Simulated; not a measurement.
## TiPd: single point with PBE

TiPd:

```xyz
2
Lattice="3.1800 0.0000 0.0000 0.0000 3.1800 0.0000 0.0000 0.0000 3.1800" Properties=species:S:1:pos:R:3 pbc="T T T"
Pd   -0.0397    0.0110    0.0073
Ti    1.6259    1.5895    1.5929
```

The cell isn't the ideal one: atoms moved at random, drawn with an rms of 0.05 Å.

```
Program             : unnamed code
Task                : single point
Functional          : PBE
Potentials or basis : built-in PAW
Cutoff              : 420 eV (not typed: the program's choice for these potentials)
k mesh              : 8 × 8 × 8
Occupations         : fermi-dirac, width 0.05 eV
Spin                : no spin polarisation
```

| Item | Value |
| --- | --- |
| Pressure | -0.2 GPa |
| Largest force | 0.238 eV/Å |
| Band gap on the k mesh | none (metal or under the smearing width) |

Forces in eV/Å, atoms in the order of the input:
```
Pd   0.235 -0.036 -0.014
Ti  -0.234  0.036  0.014
```

Stress tensor (GPa, compression positive):
```
-0.33 -0.03 -0.01
-0.03 -0.15  0.00
-0.01  0.00 -0.15
```

Levels at points of the mesh, in eV from the Fermi level:
```tsv
k point	band 13	band 14	band 15	band 16	band 17	band 18
(0.00, 0.00, 0.00)	-2.97	-2.97	0.45	0.48	2.12	2.12
(0.00, 0.00, -0.50)	-3.29	-2.61	-0.78	-0.53	0.41	0.42
(0.00, -0.50, 0.00)	-3.29	-2.61	-0.78	-0.53	0.41	0.42
(0.00, -0.50, -0.50)	-1.91	-0.71	0.51	0.51	0.88	2.14
(-0.50, 0.00, 0.00)	-3.28	-2.61	-0.79	-0.54	0.40	0.40
(-0.50, 0.00, -0.50)	-1.91	-0.70	0.47	0.53	0.95	2.16
(-0.50, -0.50, 0.00)	-1.91	-0.70	0.47	0.53	0.95	2.16
(-0.50, -0.50, -0.50)	-1.86	-1.64	-1.63	-1.63	2.34	2.34
```

Wall time 5 s on 2 threads of Arm Neoverse V2, with other jobs on the host, peak memory 0.43 GiB.
